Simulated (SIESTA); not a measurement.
# MgTe under changes of volume

One of the cells (33.071 Å³/atom); the others are scaled copies at fixed shape and fractional positions:

```
Te Mg
1.0
     4.54993    0.00000    0.00000
    -2.27497    3.94036    0.00000
     0.00000    0.00000    7.37854
Te Mg
2 2
Direct
  0.66667 0.33333 0.88500
  0.33333 0.66667 0.38500
  0.66667 0.33333 0.50000
  0.33333 0.66667 0.00000
```

- Program: SIESTA 5.4.2
- Functional: PBE
- Potentials or basis: PseudoDojo 0.4 standard (PBE files)
- Basis: DZP (energy shift 0.003 Ry; two zetas on semicore shells)
- Grid cutoff: 800 Ry
- Energy shift: 0.003 Ry
- k mesh: 7 × 7 × 4
- Occupations: fermi-dirac, width 0.05 eV
- Spin: no spin polarisation

```csv
volume (Å³/atom),energy over the lowest point (meV/atom),pressure (GPa),gap on the mesh (eV),largest force (eV/Å)
30.477,?,?,?,?
31.126,51.97,5.0,2.74,0.296
31.774,34.10,3.9,2.63,0.286
33.071,10.35,2.0,2.44,0.263
33.720,3.69,1.3,2.35,0.253
34.368,0.00,0.6,2.26,0.246
```

What does the run at 30.477 Å³/atom give?

Energy over the lowest point 74.33 meV/atom; pressure 6.1 GPa; gap on the mesh 2.84 eV; largest force 0.309 eV/Å.

Worked out: A Birch-Murnaghan fit of order 3 (a polynomial in V^(-2/3)) to the other rows has its minimum at 34.95 Å³/atom, just outside them, with B0 = V·E''(V) = 32 GPa and B' = 4.9 at fixed shape and positions, which overstates the stiffness. It gives 74.53 meV/atom at 30.477 Å³/atom, against the run's 74.33, and -dE/dV = 6.2 GPa, against 6.1. A straight line through the other rows of the gap, of slope -4.81 eV per unit of ln V (its deformation potential), extrapolates to 2.84 eV, against the run's 2.84.

Energies are extrapolated to zero smearing.

Caveats: spin-orbit coupling is left out, which moves the levels of the heavy elements; an odd mesh through Γ misses points on the zone boundary, where band edges often lie; the basis of atomic orbitals isn't converged, which shifts pressures, moduli and gaps.

Time and hardware: 6 timed runs behind this (PBE single point; inputs of 4 atoms) needed 32 to 37 s of wall time each (median 35 s), on one thread of Intel Xeon 6975P-C (Granite Rapids). Launch command of the longest: `siesta MgTe.fdf > MgTe.out 2>&1`. The hosts were shared with other jobs.
